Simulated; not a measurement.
**Na2Au**

Level of theory: DFT, r²SCAN, scalar-relativistic, no spin polarisation; plane waves to 500 eV with PAW datasets, 6×6×6 k-mesh, Gaussian smearing of 0.05 eV. The datasets are the program's generated set soft_2.

```cif
data_structure
_symmetry_space_group_name_H-M 'P 1'
_symmetry_Int_Tables_number 1
_cell_length_a 5.8934
_cell_length_b 5.8934
_cell_length_c 5.8934
_cell_angle_alpha 102.812
_cell_angle_beta 102.812
_cell_angle_gamma 123.814
_cell_volume 150.03
loop_
_atom_site_label
_atom_site_type_symbol
_atom_site_fract_x
_atom_site_fract_y
_atom_site_fract_z
_atom_site_occupancy
Na1 Na 0.17468 0.67468 0.84935 1
Na2 Na 0.67468 0.82532 0.50000 1
Na3 Na 0.82532 0.32532 0.15065 1
Na4 Na 0.32532 0.17468 0.50000 1
Au1 Au 0.75000 0.75000 0.00000 1
Au2 Au 0.25000 0.25000 0.00000 1
```

The chain of runs began from a cell as deposited in COD, expanded in volume.

Problem. Which orbitals carry the states at the Fermi level, and how many states are there?

Solution. Within 0.1 eV of it: Na 3s 74 %, Au 6s 19 % (shares among the projected shells, which hold 80 % of the states there). The density of states at the Fermi level is about 1.8 states/eV per cell, averaged over 0.3 eV.

Density of states (tetrahedra, averaged over 0.4 eV; states/eV per cell of 6 atoms; energy in eV from the Fermi level):

```tsv
E (eV)	DOS
-5.65	0.7
-5.25	5.4
-4.85	6.8
-4.45	14.9
-4.05	15.0
-3.65	6.0
-3.25	4.7
-2.85	0.4
-2.45	0.5
-2.05	0.8
-1.65	1.3
-1.25	1.3
-0.85	1.5
-0.45	1.7
-0.05	1.8
0.35	2.2
0.75	1.7
1.15	2.3
1.55	2.4
1.95	2.2
2.35	2.4
2.75	2.5
3.15	2.4
3.55	2.0
3.95	2.1
4.35	2.6
4.75	2.6
5.15	2.9
```

Spin–orbit coupling, which matters for such heavy elements, is left out.

Cost: the r2SCAN single point behind this (6 atoms in its input) took 46 s of wall time on 4 threads of Arm Neoverse V2, with a peak memory of 1.3 GiB. The command was `dft run input.yaml --threads 4 --pin off --max-ram 7168MiB --backend cpu --events-out ev --progress --plain --runs-dir out`. The host was shared with other jobs. The program was a development build.
